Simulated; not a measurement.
**MgF2: consecutive steps of a trajectory**

Method: DFT PBEsol, scalar-relativistic, plane waves, PAW. Settings: plane waves to 420 eV, k-mesh 2×2×2 (shifted by 0.5, 0.5, 0.5 steps), Fermi–Dirac smearing 0.16 eV. The mesh is coarse. No spin polarisation.

18 atoms, starting at 1.06 times the perfect crystal's volume (space group Pnnm, the cell as given, not relaxed at this level); Langevin thermostat at 1800 K (friction 0.02 fs⁻¹), fixed cell; 60 steps of 2 fs. The run is short and not equilibrated.

Positions in Å, velocities in 0.01 Å/fs, forces in eV/Å; dE is the potential energy from the first frame shown.

```xyz
18
Lattice="4.7351 0.0000 -3.1530 0.0000 4.8278 -3.1530 4.7351 4.8278 3.1530" Properties=species:S:1:pos:R:3:v100:R:3:forces:R:3 pbc="T T T" time_fs=40.00 dE_eV=0.0000 T_K=1190
Mg    2.6473    2.3723    1.4981    0.0423    0.4375   -0.7933   -2.4401    1.7356   -0.0568
Mg    7.2122    7.2454   -1.4952   -0.1376    0.5654   -0.8058   -1.6149    0.4510   -1.9794
Mg    2.2602    2.3252   -1.6055    0.0565   -0.9832   -0.4709    0.3666    1.8037   -0.1741
Mg    0.1074    0.1530    0.0941   -0.2043    0.0531   -0.0020    0.2351   -1.0594   -0.0761
Mg    4.7463    4.9456   -3.2093    0.0318    0.6169   -1.2321   -0.5448   -0.8988    0.9501
Mg    4.6459    5.1046    0.1921    0.2120    0.6821    0.9206    0.4419   -1.7320   -1.3717
F     3.5867    5.7386   -1.7590    1.9062    0.8346   -0.4466    2.3645   -1.6066    0.2302
F     8.6321    5.9361   -1.3708    0.0276   -0.0515    1.5503   -0.0798   -0.5319   -0.5588
F     3.6388    1.0528   -1.7556    1.1324    1.1453   -0.8955    1.6941   -0.8703   -0.2163
F     5.4066    3.9732   -1.3697    0.2273   -0.3739   -0.4071    0.3571    0.6356   -0.4457
F     5.7292    8.7618   -1.4925   -0.6181   -0.3367    0.3098   -0.7597    0.1747   -0.5540
F     1.0101    3.8956   -1.3538   -0.6800    0.4759    1.3619   -0.5171   -0.1784   -1.1671
F     1.7580    1.1122   -0.2895   -0.2802    0.4142   -1.0936   -1.1301    0.7971    1.3193
F     6.1860    6.1672   -3.5405   -1.0254   -0.5321   -0.1281    0.1345    0.7566    0.8536
F     5.9737    6.6393   -0.0523    0.4025   -0.1456   -0.1170   -0.1646   -0.9478    0.0896
F     3.1820    3.5116    0.0394   -0.4520    0.0228   -0.1272    0.1330   -0.1204    0.1156
F     7.9718    8.1233   -3.2904   -1.1450    1.1652    0.0262    0.6597    0.2998    1.1342
F     3.3625    3.3268   -3.4204   -0.2337   -0.2364    0.4820    0.8645    1.2916    1.9071
18
Lattice="4.7351 0.0000 -3.1530 0.0000 4.8278 -3.1530 4.7351 4.8278 3.1530" Properties=species:S:1:pos:R:3:v100:R:3:forces:R:3 pbc="T T T" time_fs=42.00 dE_eV=0.0527 T_K=1140
Mg    2.6475    2.3834    1.4838   -0.0205    0.6586   -0.6381   -2.3659    1.4169    0.1125
Mg    7.2109    7.2576   -1.5126    0.0164    0.6537   -0.9276   -1.5375    0.4419   -1.7540
Mg    2.2570    2.3038   -1.6122   -0.3796   -1.1385   -0.2080    0.4037    2.2179   -0.2985
Mg    0.1009    0.1528    0.0964   -0.4430   -0.0673    0.2257    0.3376   -1.0630   -0.0284
Mg    4.7447    4.9557   -3.2314   -0.1951    0.3857   -0.9681   -0.7301   -0.9665    1.2301
Mg    4.6546    5.1127    0.2101    0.6524    0.1227    0.8758    0.4148   -1.8152   -1.5019
F     3.6289    5.7551   -1.7705    2.2910    0.8280   -0.6938    1.9632   -1.2301    0.3092
F     8.6302    5.9335   -1.3413   -0.2193   -0.2006    1.3840   -0.1396   -0.4482   -0.8054
F     3.6575    1.0763   -1.7696    0.7348    1.2044   -0.4984    1.6559   -0.9852   -0.0967
F     5.4115    3.9666   -1.3817    0.2646   -0.2804   -0.7890    0.3586    0.6251   -0.3240
F     5.7163    8.7554   -1.4860   -0.6632   -0.3000    0.3339   -0.7358    0.2020   -0.5542
F     0.9995    3.9065   -1.3298   -0.3725    0.6008    1.0229   -0.3823   -0.4299   -1.4623
F     1.7526    1.1201   -0.3090   -0.2584    0.3589   -0.8423   -1.1364    0.5298    1.5457
F     6.1674    6.1551   -3.5424   -0.8173   -0.6641   -0.0689    0.5165    1.0553    0.7255
F     5.9808    6.6364   -0.0498    0.3035   -0.1456    0.3690   -0.2429   -0.9444    0.0393
F     3.1719    3.5164    0.0391   -0.5491    0.4604    0.1017    0.2284   -0.0386    0.0516
F     7.9510    8.1459   -3.2875   -0.9378    1.0913    0.2687    0.6569    0.1734    1.0754
F     3.3571    3.3229   -3.4098   -0.3074   -0.1586    0.5746    0.7349    1.2588    1.7361
18
Lattice="4.7351 0.0000 -3.1530 0.0000 4.8278 -3.1530 4.7351 4.8278 3.1530" Properties=species:S:1:pos:R:3:v100:R:3:forces:R:3 pbc="T T T" time_fs=44.00 dE_eV=0.1263 T_K=1210
Mg    2.6473    2.3976    1.4720    0.0109    0.7488   -0.5370   -2.2329    1.0145    0.2297
Mg    7.2133    7.2692   -1.5348    0.2290    0.5079   -1.2767   -1.4328    0.4576   -1.4098
Mg    2.2476    2.2788   -1.6187   -0.5488   -1.3444   -0.4423    0.4827    2.6755   -0.4427
Mg    0.0949    0.1495    0.1007   -0.1529   -0.2641    0.2136    0.4287   -1.0206    0.0421
Mg    4.7413    4.9614   -3.2486   -0.1554    0.1816   -0.7404   -0.9141   -1.0122    1.4822
Mg    4.6696    5.1156    0.2263    0.8420    0.1727    0.7412    0.3282   -1.8712   -1.6095
F     3.6783    5.7730   -1.7822    2.6261    0.9908   -0.4699    1.4914   -0.7816    0.4178
F     8.6254    5.9271   -1.3155   -0.2650   -0.4390    1.1909   -0.1667   -0.3676   -1.0252
F     3.6679    1.0992   -1.7768    0.3072    1.0758   -0.2197    1.7054   -1.1397   -0.0423
F     5.4136    3.9628   -1.4009   -0.0597   -0.1103   -1.1222    0.3965    0.5727   -0.1844
F     5.7025    8.7496   -1.4802   -0.7171   -0.2740    0.2539   -0.6856    0.2264   -0.5462
F     0.9893    3.9180   -1.3120   -0.6348    0.5377    0.7388   -0.2639   -0.6776   -1.7555
F     1.7515    1.1301   -0.3207    0.1428    0.6279   -0.3162   -1.2303    0.2072    1.8219
F     6.1500    6.1421   -3.5427   -0.8996   -0.6123    0.0339    0.8874    1.3632    0.6116
F     5.9891    6.6296   -0.0460    0.5147   -0.5319    0.0030   -0.3198   -0.9261   -0.0583
F     3.1596    3.5265    0.0413   -0.6828    0.5596    0.1103    0.3355    0.0436   -0.0112
F     7.9332    8.1651   -3.2815   -0.8372    0.8200    0.3191    0.6565    0.0797    1.0177
F     3.3570    3.3202   -3.3960    0.2822   -0.1186    0.7915    0.5338    1.1560    1.4622
18
Lattice="4.7351 0.0000 -3.1530 0.0000 4.8278 -3.1530 4.7351 4.8278 3.1530" Properties=species:S:1:pos:R:3:v100:R:3:forces:R:3 pbc="T T T" time_fs=46.00 dE_eV=0.2176 T_K=1097
Mg    2.6449    2.4130    1.4595   -0.2500    0.7718   -0.7059   -2.0856    0.5937    0.3118
Mg    7.2137    7.2788   -1.5633   -0.1880    0.4524   -1.5562   -1.2398    0.5136   -0.9138
Mg    2.2390    2.2557   -1.6272   -0.3097   -0.9494   -0.4184    0.5891    3.1133   -0.5990
Mg    0.0879    0.1423    0.1038   -0.5355   -0.4540    0.0941    0.5428   -0.9566    0.1338
Mg    4.7371    4.9653   -3.2635   -0.2706    0.2124   -0.7415   -1.1096   -1.0814    1.6945
Mg    4.6851    5.1177    0.2394    0.7054    0.0297    0.5616    0.2319   -1.9110   -1.7163
F     3.7294    5.7916   -1.7901    2.4567    0.8902   -0.3163    1.0132   -0.3442    0.5391
F     8.6255    5.9187   -1.2912    0.2697   -0.3907    1.2227   -0.2337   -0.2453   -1.2520
F     3.6753    1.1187   -1.7819    0.4353    0.8636   -0.2886    1.7916   -1.3032   -0.0143
F     5.4116    3.9625   -1.4190   -0.1300    0.0797   -0.6871    0.4645    0.4953   -0.0540
F     5.6874    8.7433   -1.4797   -0.7890   -0.3587   -0.2026   -0.6086    0.2460   -0.5095
F     0.9792    3.9223   -1.2994   -0.3679   -0.1120    0.5062   -0.1675   -0.8548   -2.0136
F     1.7546    1.1438   -0.3287    0.1597    0.7172   -0.4651   -1.3756   -0.1599    2.1288
F     6.1313    6.1313   -3.5409   -0.9560   -0.4569    0.1438    1.2545    1.6548    0.5109
F     6.0032    6.6173   -0.0464    0.8912   -0.6905   -0.0496   -0.4046   -0.8902   -0.1684
F     3.1452    3.5342    0.0418   -0.7474    0.2067   -0.0630    0.4500    0.1536   -0.0825
F     7.9183    8.1792   -3.2768   -0.6567    0.5863    0.1547    0.6615    0.0166    0.9557
F     3.3648    3.3207   -3.3789    0.4869    0.1614    0.8954    0.2257    0.9598    1.0486
18
Lattice="4.7351 0.0000 -3.1530 0.0000 4.8278 -3.1530 4.7351 4.8278 3.1530" Properties=species:S:1:pos:R:3:v100:R:3:forces:R:3 pbc="T T T" time_fs=48.00 dE_eV=0.3009 T_K=1252
Mg    2.6373    2.4280    1.4415   -0.5024    0.7151   -1.0882   -1.9226    0.1728    0.5043
Mg    7.2109    7.2894   -1.5950   -0.0848    0.6049   -1.5864   -1.0416    0.5429   -0.3627
Mg    2.2291    2.2353   -1.6349   -0.6784   -1.0781   -0.3635    0.7729    3.4592   -0.8174
Mg    0.0768    0.1338    0.1076   -0.5693   -0.3897    0.2884    0.6853   -0.9350    0.1863
Mg    4.7289    4.9706   -3.2791   -0.5538    0.3089   -0.8194   -1.2479   -1.1681    1.8442
Mg    4.7016    5.1156    0.2461    0.9471   -0.2327    0.1028    0.1101   -1.9024   -1.7737
F     3.7784    5.8092   -1.7931    2.4248    0.8867    0.0197    0.5573    0.0563    0.6415
F     8.6289    5.9156   -1.2664    0.0667    0.0884    1.2513   -0.3029   -0.1381   -1.5032
F     3.6855    1.1264   -1.7815    0.5798   -0.0980    0.3278    1.7564   -1.3526    0.0343
F     5.4075    3.9662   -1.4311   -0.2746    0.2892   -0.5135    0.5438    0.3961    0.0544
F     5.6695    8.7316   -1.4836   -0.9994   -0.8046   -0.1888   -0.5238    0.2902   -0.4540
F     0.9715    3.9221   -1.2943   -0.4061    0.0844   -0.0070   -0.1338   -0.9445   -2.1699
F     1.7585    1.1567   -0.3341    0.2223    0.5589   -0.0674   -1.5181   -0.5244    2.4392
F     6.1142    6.1242   -3.5380   -0.7392   -0.2410    0.1433    1.5621    1.8821    0.4270
F     6.0136    6.6033   -0.0486    0.1543   -0.7085   -0.1782   -0.4429   -0.8449   -0.2629
F     3.1269    3.5378    0.0421   -1.0804    0.1671    0.0897    0.5797    0.3038   -0.2134
F     7.9040    8.1903   -3.2702   -0.7777    0.5216    0.4956    0.6651   -0.0271    0.8275
F     3.3725    3.3244   -3.3527    0.2611    0.1963    1.6978   -0.0989    0.7338    0.5985
18
Lattice="4.7351 0.0000 -3.1530 0.0000 4.8278 -3.1530 4.7351 4.8278 3.1530" Properties=species:S:1:pos:R:3:v100:R:3:forces:R:3 pbc="T T T" time_fs=50.00 dE_eV=0.3673 T_K=1348
Mg    2.6236    2.4481    1.4194   -0.8549    1.2697   -1.1018   -1.7497   -0.2913    0.8790
Mg    7.2100    7.3025   -1.6266    0.0046    0.7057   -1.5578   -0.9287    0.5103    0.1784
Mg    2.2167    2.2141   -1.6398   -0.5471   -1.0312   -0.1351    0.9983    3.6871   -1.1451
Mg    0.0679    0.1266    0.1161   -0.3183   -0.3293    0.5639    0.7719   -0.9260    0.1342
Mg    4.7230    4.9740   -3.2937   -0.0440    0.0372   -0.6336   -1.3769   -1.1454    2.0447
Mg    4.7172    5.1117    0.2456    0.6003   -0.1626   -0.1517   -0.0450   -1.8686   -1.7955
F     3.8239    5.8287   -1.7943    2.1026    1.0810   -0.1379    0.1426    0.4023    0.7105
F     8.6291    5.9203   -1.2461   -0.0425    0.3796    0.7673   -0.2961   -0.0994   -1.6677
F     3.7011    1.1246   -1.7735    0.9785   -0.0724    0.4786    1.5712   -1.2750    0.0832
F     5.4034    3.9727   -1.4411   -0.1317    0.3488   -0.4823    0.6311    0.2767    0.1397
F     5.6464    8.7189   -1.4891   -1.3002   -0.4662   -0.3605   -0.4294    0.3554   -0.3910
F     0.9584    3.9257   -1.2944   -0.8974    0.2643   -0.0098   -0.0617   -1.0722   -2.3135
F     1.7629    1.1663   -0.3332    0.2115    0.3852    0.1727   -1.6318   -0.8237    2.7042
F     6.1039    6.1216   -3.5344   -0.2817   -0.0152    0.2081    1.7770    2.0296    0.3626
F     6.0157    6.5872   -0.0583    0.0597   -0.8985   -0.7916   -0.3771   -0.7538   -0.2444
F     3.1077    3.5395    0.0449   -0.8329    0.0151    0.1781    0.7149    0.5239   -0.4635
F     7.8890    8.2020   -3.2558   -0.7150    0.6483    0.9297    0.6808   -0.0353    0.5955
F     3.3764    3.3332   -3.3143    0.1156    0.6723    2.1195   -0.3914    0.5054    0.1886
18
Lattice="4.7351 0.0000 -3.1530 0.0000 4.8278 -3.1530 4.7351 4.8278 3.1530" Properties=species:S:1:pos:R:3:v100:R:3:forces:R:3 pbc="T T T" time_fs=52.00 dE_eV=0.3886 T_K=1376
Mg    2.6044    2.4696    1.4001   -1.0596    0.8685   -0.8135   -1.6157   -0.6981    1.2792
Mg    7.2119    7.3191   -1.6538    0.1797    0.9461   -1.1424   -0.9157    0.3681    0.6694
Mg    2.2080    2.1956   -1.6439   -0.3147   -0.8128   -0.2908    1.1853    3.7767   -1.5139
Mg    0.0620    0.1145    0.1283   -0.2768   -0.8812    0.6468    0.7927   -0.8734   -0.0400
Mg    4.7213    4.9734   -3.3031   -0.1257   -0.0904   -0.2907   -1.4393   -1.0244    2.2494
Mg    4.7299    5.1064    0.2382    0.6627   -0.3648   -0.5911   -0.2111   -1.7982   -1.7775
F     3.8619    5.8507   -1.7941    1.6800    1.1298    0.1589   -0.1769    0.6332    0.7342
F     8.6250    5.9295   -1.2294   -0.3708    0.5373    0.8986   -0.2257   -0.1170   -1.7451
F     3.7219    1.1191   -1.7663    1.0889   -0.4770    0.2462    1.2935   -1.1360    0.1619
F     5.4008    3.9779   -1.4508   -0.1241    0.1684   -0.4872    0.7059    0.1661    0.1962
F     5.6178    8.7121   -1.4985   -1.5625   -0.2084   -0.5684   -0.3111    0.3984   -0.3153
F     0.9411    3.9257   -1.2989   -0.8305   -0.2652   -0.4452    0.0290   -1.1704   -2.4211
F     1.7631    1.1768   -0.3290   -0.1878    0.6530    0.2585   -1.6849   -1.0417    2.8875
F     6.0994    6.1251   -3.5305   -0.1608    0.3687    0.1863    1.8692    2.0566    0.3063
F     6.0167    6.5718   -0.0800    0.0401   -0.6339   -1.3635   -0.2494   -0.6328   -0.0969
F     3.0884    3.5454    0.0491   -1.0850    0.5840    0.2277    0.8422    0.7424   -0.7427
F     7.8737    8.2130   -3.2351   -0.8123    0.4577    1.1248    0.7346    0.0226    0.2868
F     3.3799    3.3469   -3.2722    0.2187    0.6859    2.0735   -0.6228    0.3278   -0.1183
```

**Question.** What is the next frame? The thermostat's random kicks make it one of many possible.

**Answer.**
```xyz
18
Lattice="4.7351 0.0000 -3.1530 0.0000 4.8278 -3.1530 4.7351 4.8278 3.1530" Properties=species:S:1:pos:R:3:v100:R:3:forces:R:3 pbc="T T T" time_fs=54.00 dE_eV=0.3506 T_K=1350
Mg    2.5828    2.4831    1.3803   -1.0968    0.4656   -1.1592   -1.5183   -1.0006    1.6553
Mg    7.2192    7.3387   -1.6744    0.5477    1.0056   -0.9023   -0.9883    0.1337    1.0876
Mg    2.2031    2.1821   -1.6511   -0.1738   -0.5467   -0.4342    1.2622    3.6339   -1.6568
Mg    0.0600    0.0953    0.1430    0.0798   -1.0365    0.8094    0.7431   -0.7925   -0.2987
Mg    4.7217    4.9696   -3.3125    0.1618   -0.2835   -0.6454   -1.3992   -0.8414    2.4581
Mg    4.7401    5.0981    0.2260    0.3539   -0.4580   -0.6249   -0.3420   -1.6771   -1.7339
F     3.8961    5.8731   -1.7884    1.7341    1.1131    0.4138   -0.4159    0.7458    0.6850
F     8.6186    5.9402   -1.2120   -0.2621    0.5274    0.8367   -0.1255   -0.1724   -1.7773
F     3.7428    1.1105   -1.7586    0.9796   -0.3763    0.5260    0.9926   -0.9854    0.2511
F     5.4009    3.9858   -1.4617    0.1354    0.6164   -0.6000    0.7523    0.0577    0.2366
F     5.5913    8.7058   -1.5042   -1.0745   -0.4219   -0.0002   -0.2067    0.4463   -0.2837
F     0.9224    3.9178   -1.3112   -1.0384   -0.5297   -0.7829    0.0964   -1.1863   -2.4408
F     1.7528    1.1819   -0.3204   -0.8357   -0.1454    0.5976   -1.5797   -1.0185    2.8067
F     6.0971    6.1359   -3.5288   -0.0702    0.7044   -0.0255    1.8481    1.9569    0.2363
F     6.0172    6.5642   -0.1094    0.0148   -0.1285   -1.5686   -0.1198   -0.5585    0.1247
F     3.0649    3.5546    0.0518   -1.2619    0.3455    0.0276    0.9602    0.9097   -0.9970
F     7.8606    8.2217   -3.2170   -0.4916    0.4200    0.6749    0.8151    0.1363   -0.0465
F     3.3836    3.3625   -3.2346    0.1495    0.8725    1.6848   -0.7747    0.2126   -0.3067
```

Cost: 1 run of about 12 core-minutes (earlier runs that led there not counted), on Arm Neoverse N1 (shared hosts).